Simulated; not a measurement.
A run of the program is set up as follows.

input

```
crystal:
  lattice:
    - [1.4262263379, 0.8234321601, 4.611864007]
    - [-1.4262263379, 0.8234321601, 4.611864007]
    - [0.0, -1.6468643202, 4.611864007]
  atoms:
    - { symbol: Au, position: [0.0, 0.0, 0.0] }
    - { symbol: Pd, position: [0.5, 0.5, 0.5] }
hamiltonian:
  xc: pbe0
  pseudopotentials: { kind: paw_fr }
magnetization:
  noncollinear: true
  spin_orbit: true
kpoints:
  mp_grid: { grid: [5, 5, 5] }
scf:
  occupations: { method: fermi_dirac, width: 0.05 }
output:
  forces: true
  stress: true
  eigenvalues: true
```

Task: Predict the band gap on the k mesh.

Result: None (metal or under the smearing width).

Task: Estimate the pressure.

Result: 0.3 GPa.

Stress tensor (GPa, compression positive):
```
 0.98  0.00  0.00
 0.00  0.98  0.00
 0.00  0.00 -1.15
```

Caveat: the k mesh is coarse (spacing up to 0.52 Å⁻¹), so the values aren't converged, least of all with exact exchange; the PAW data sets come from PBE, with cores solved anew for the run's functional, which leaves a small shift of forces and pressure; the thresholds are loose for stress.

Run time: the PBE0 single point with spin-orbit coupling behind this (2 atoms in its input) took 70 s on one NVIDIA H100 GPU, with 2 threads of AMD EPYC 7R13 (Zen 3). The host was shared, so the time is rough. The program was a development build.
